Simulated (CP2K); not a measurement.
Runs of CP2K 2026.2 on SnS. The structure is orthorhombic, space group Pnma (No. 62). Conventional cell: a = 11.200 Å, b = 3.987 Å, c = 4.334 Å, α = 90.00°, β = 90.00°, γ = 90.00°. Sn (site symmetry m) is surrounded by 3 S at 2.63 to 2.67 Å. S (site symmetry m) is surrounded by 3 Sn at 2.63 to 2.67 Å. 

| level | cutoff of the non-local correlation (Ry) | gap on the mesh (eV) | pressure (GPa) | largest force (eV/Å) |
| --- | --- | --- | --- | --- |
| PBEsol | - | 0.90 | (a) | 0.38 |
| LDA | - | 0.89 | 2.0 | 0.40 |
| AM05 | - | 0.90 | 2.5 | 0.37 |
| MS2 | - | 1.35 | (b) | 0.26 |
| optB88-vdW | 300 | 1.06 | 4.8 | 0.28 |
| revPBE | - | 1.00 | 4.4 | 0.27 |

Alike in all rows: task band structure; potentials or basis POTENTIAL_UZH Sn GTH-PBE-q4, S GTH-PBE-q6; DZVP-MOLOPT-PBE-GTH basis; no spin polarisation; cell as given; k mesh 2 × 5 × 5; smearing fermi-dirac 0.05 eV.

Estimate the missing entries.

(a) 2.2; (b) 4.0.

Caveats: the potentials were made for another functional, which shifts forces and pressure; spin-orbit coupling is left out, which moves the levels of the heavy elements; the mesh misses the band edges, which the band path finds closer together; the basis of atomic orbitals isn't converged, which shifts pressures, moduli and gaps.

A k mesh can miss the band edges, and the runs leave out spin-orbit coupling on Sn.

Runs at the PBE level aren't shown here.

Wall time of the runs with 8 atoms in the input: LDA band structure, 27 s; PBEsol band structure, 30 s; revPBE band structure, 32 s; AM05 band structure, 34 s; optB88-vdW band structure, 41 s; MS2 band structure, 73 s. They ran on one thread of Arm Neoverse V1. Launch command: `OMP_NUM_THREADS=1 cp2k.psmp -i sns_bands.inp -o sns_bands.out`. This isn't a like-for-like benchmark. The hosts were shared with other jobs, which can slow a run.
